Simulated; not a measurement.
Method: DFT PBE, scalar-relativistic, plane waves, PAW. All cells share a 420 eV cutoff and Γ-centred k meshes spaced about 0.3 Å⁻¹ or finer (0.25 for metals, 2π included). No spin polarisation.

Relaxed structures of TaC, with energies over the first row. Coordination counts C atoms around Ta (those within 1.25 times the shortest such distance or 1.15 times the sum of covalent radii).

```tsv
#	form	sites	V (Å³/atom)	coordination	ΔE (meV/atom)
1	rock salt type, Fm-3m	Ta 4b; C 4a	11.2	Ta 6	0
2	tungsten carbide type, P-6m2	Ta 1b; C 1e	11.6	Ta 6	416
```

A further structure, relaxed alike:

```yaml
crystal:
  lattice:
    - [3.70805, 0.00000, 0.00000]
    - [-1.85403, 3.21127, 0.00000]
    - [0.00000, 0.00000, 4.42285]
  atoms:
    - { symbol: Ta, position: [0.66667, 0.33333, 0.25000] }
    - { symbol: Ta, position: [0.33333, 0.66667, 0.75000] }
    - { symbol: C, position: [0.66667, 0.33333, 0.75000] }
    - { symbol: C, position: [0.33333, 0.66667, 0.25000] }
```

**Question.** Place it among the others.

**Answer.** It falls between rows 1 and 2, 168 meV/atom above row 1, with space group P6_3/mmc (No. 194) and 13.2 Å³/atom. Counting C atoms around Ta, this cell has Ta 5 and row 1 has Ta 6. Around Ta lie 5 C at 2.14–2.21 Å and 6 Ta at 3.08 Å; around C lie 5 Ta at 2.14–2.21 Å.

These runs have no spin–orbit coupling, which can matter for Ta. With atoms moved at random, row 1 came back. Row 2 and the further cell had no clear such test and can be saddle points. Row 1 has the structure into which a cell as deposited in COD relaxes.

Wall time of the runs, where recorded: PBE cell relaxation (5 runs, 2 to 4 atoms), 16 to 73 s each on one thread; PBE phonon run, 10 min on 3 threads. They ran on Arm Neoverse V1. Launch command of the longest: `dft run input.yaml --threads 3 --pin off --max-ram 7680MiB --backend cpu --events-out ev --progress --plain --runs-dir out`. This isn't a like-for-like benchmark. The hosts were shared, so the times are rough. The program was a development build.
